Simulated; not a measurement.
# CeSiO4 in the zircon structure

**The experiment.** The Crystallography Open Database holds a cell as deposited of tetragonal CeSiO4 (space group I4_1/amd), temperature not stated (2000, doi:10.1017/S0885715600011143): a, c = 6.956, 6.195 Å, 12.49 Å³/atom.

Method: r²SCAN, scalar-relativistic; no spin polarisation; PAW, 500 eV, Γ-centred 4×4×4 mesh, 0.05 eV Gaussian smearing; PAW files: the program's generated set soft_2.

```
CELL_PARAMETERS angstrom
-3.49710 3.49710 3.11773
3.49710 -3.49710 3.11773
3.49710 3.49710 -3.11773
ATOMIC_POSITIONS crystal
Si 0.50000 0.50000 0.00000
Si 0.25000 0.75000 0.50000
Ce 0.75000 0.25000 0.50000
Ce 0.00000 0.00000 0.00000
O 0.15287 0.33162 0.82125
O 0.59713 0.91838 0.67875
O 0.23962 0.91838 0.32125
O 0.51038 0.33162 0.17875
O 0.66838 0.84713 0.17875
O 0.08162 0.76038 0.67875
O 0.08162 0.40287 0.32125
O 0.66838 0.48962 0.82125
```

The start was a prototype's sites filled with these elements; the Crystallography Open Database holds the compound in this structure.

The cell above was scaled in volume, and shape and atoms were relaxed at each volume within its symmetry. Energies are counted from the cell above.

Cell and atoms are those of this level's equilibrium.

| V (Å³/atom) | ΔE (meV/atom) | P (GPa) | gap on the mesh (eV) |
| --- | --- | --- | --- |
| 12.20 | 11.4 | 7.5 | 2.01 |
| 12.46 | 2.7 | 3.5 | 1.93 |
| 12.71 | 0.0 | 0.0 | 1.85 |
| 12.96 | 2.4 | -3.0 | 1.76 |
| 13.22 | 9.3 | -5.6 | 1.68 |
| 13.60 | 26.6 | -8.7 | 1.58 |

What do the points give for the equilibrium volume, the bulk modulus and its pressure derivative (third-order Birch–Murnaghan)?

V0 = 12.71 Å³/atom, B0 = 162 GPa, B0′ = 6.5.

B0·V0 = 162.4 GPa × 12.71 Å³ = 12.88 eV/atom sets the scale: near the minimum ΔE ≈ ½ B0 V0 x², with x = V/V0 − 1, and a pressure of 1.6 GPa squeezes the volume by about 1 %. At the ends of the curve: x = −4.0 % predicts 10.3 meV/atom and the run gives 11.4; x = +7.0 % predicts 31.5 meV/atom and the run gives 26.6. The lopsidedness is anharmonic: atoms resist being pushed together more than being pulled apart.

**Comparison.** The computed cell (6.994, 6.235 Å, 12.71 Å³/atom) differs from the database's by +1.7 % in volume, about +0.6 % in length. The static lattice lacks zero-point motion and thermal expansion, roughly 0.6 to 1.5 % in volume at 300 K (room temperature assumed) by Grüneisen's rule, γ·3k_BT/(B0·V0) with γ of 1 to 2.5, so this level's own overestimate is larger than the figure, nearer 2.3 to 3.2 %.

These numbers lack spin–orbit coupling.

Wall times with 12 atoms in the input, where recorded: r2SCAN fixed-volume relaxation (5 runs), 35 to 44 s each; r2SCAN single point, 39 s. They ran on 4 threads of Arm Neoverse V1. Launch command: `dft run input.yaml --threads 4 --pin off --max-ram 8192MiB --backend cpu --events-out ev --progress --plain --runs-dir out`. Each time covers all that its run computed. The hosts were shared, so the times are rough. The program was a development build.
